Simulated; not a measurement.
Runs of the program on SiRu. The structure is cubic, space group Pm-3m (No. 221). Conventional cell: a = 2.916 Å, b = 2.916 Å, c = 2.916 Å, α = 90.00°, β = 90.00°, γ = 90.00°. Ru (site symmetry m-3m) has 8 Si at 2.53 Å as nearest neighbours. Around Si (site symmetry m-3m) lie 8 Ru at 2.53 Å. The cell comes from a database or a generator and needn't be the stable form of this composition.

```tsv
task	level	potentials or basis	spin	U	cell	k mesh	cutoff (eV)	smearing	hubbard projectors	double counting	other keys	gap on the mesh (eV)	pressure (GPa)
projected density of states	LDA+U	built-in PAW	SOC, no magnetisation	Ru d U = 3 eV	as given	9 × 9 × 9	420	gaussian 0.15 eV	all-electron-ortho-atomic	fll (the default)	-	none	-8.7
computed Hubbard U	PBEsol+D3(BJ)+U	JTH PAW	collinear, random start	Ru d U = linear-response eV	as given	8 × 8 × 8	1800	cold 0.15 eV	ortho-atomic	fll (the default)	magnetization = spin_polarized True	-	-13.7
electron localisation function	LDA+U	JTH PAW	off	Ru d U = 3 eV	atoms moved at random, drawn with an rms of 0.15 Å	7 × 7 × 7	1800	methfessel-paxton 0.1 eV	ortho-atomic (the default)	fll (the default)	-	none	-5.9
density of states	PBE+D4+U	PseudoDojo standard (LDA files)	off	Ru d U = 3 eV	volume scaled by 1.04	9 × 9 × 9	1197	fermi-dirac 0.1 eV	ortho-atomic (the default)	amf	-	none	(a)
single point	LDA	JTH PAW LDA	off	-	as given	9 × 9 × 9	1800	cold 0.1 eV	-	-	-	none	-6.1
```

Estimate the missing entries.

(a) -13.1.

Caveats: the U is typed as a test and isn't derived for this compound (some runs); U without spin polarisation on a metal has little footing (some runs); the PAW data sets come from PBE, with cores solved anew for the run's functional, which leaves a small shift of forces and pressure (some runs); the magnetic or orbital state may not be the lowest (some runs); the starting moments weren't kept (some runs); the thresholds are loose for stress (some runs).

A k mesh can miss the band edges, and rows without SOC leave out spin-orbit coupling on Ru.

A gap of «none» marks a metal or a gap under the smearing width.

Timing: 5 timed runs behind this (inputs of 2 atoms) took 6.7 s to 4.1 min of wall time each (median 18 s), on one thread of Arm Neoverse V2. Among them: LDA single point, 6.7 s. Launch command: `dft run input.yaml --threads 1 --pin off --max-ram 2560MiB --backend cpu --events-out ev --progress --plain --runs-dir out`. The hosts were shared with other jobs. The program was a development build.
